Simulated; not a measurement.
Crystal: Ga2O3.

```xyz
10
Lattice="2.5879 1.4655 4.3652 -2.3592 1.5419 4.2134 0.1805 -3.3804 4.4091" Properties=species:S:1:pos:R:3 pbc="T T T"
Ga    0.0309   -0.1426    4.5307
Ga    0.0656   -0.0339    1.8673
Ga    0.2201   -0.1871    8.3629
Ga    0.3181   -0.3293   11.0919
O    -0.7770    1.4584    7.5681
O    -0.4914   -1.9835    7.6013
O     1.9957   -0.0728    7.6518
O     1.2031   -1.8266    5.4588
O     0.9167    1.4940    5.4508
O    -1.4356   -0.2417    5.3545
```

Base run:

```yaml
Program: an electronic-structure code
Functional: PBE
Potentials_or_basis: built-in PAW
Cutoff: 250 eV
Density_cutoff: 1000 eV
k_mesh: 7 × 7 × 6
Occupations: fermi-dirac, width 0.05 eV
Spin: no spin polarisation
```

Its results: band gap on the k mesh 1.30 eV, indirect (least direct gap 1.35 eV); pressure -0.3 GPa; largest force 5.494 eV/Å.

Question: The run is repeated on the same cell with these changes: cutoff from 250 eV to 420 eV (not typed: the program's choice for these potentials); k mesh from 7 × 7 × 6 to 4 × 4 × 4. What comes out?

Answer: Band gap on the k mesh 1.49 eV, indirect (least direct gap 1.50 eV); pressure -0.6 GPa; largest force 4.970 eV/Å.

Caveats: forces of over 1 eV/Å show positions far from the minimum, so gaps and moduli don't describe the material at rest; odd divisions of the mesh miss points on the zone boundary, where band edges often lie, so the gap on the mesh can be too wide (some runs); the pressure holds a Pulay correction of +125.5 GPa for the finite cutoff (some runs); the cutoff lies under the one recommended for these potentials (some runs).

A k mesh can miss the band edges.

Run times: of two timed runs behind this (PBE single point; inputs of 10 atoms), the shorter took 7.4 s of wall time and the longer 20 s, on 4 threads of Arm Neoverse V2. Launch command: `dft run input.yaml --threads 4 --pin off --max-ram 11264MiB --backend cpu --events-out ev --progress --plain --runs-dir out`. The hosts were shared, so the times are rough. The program was a development build.
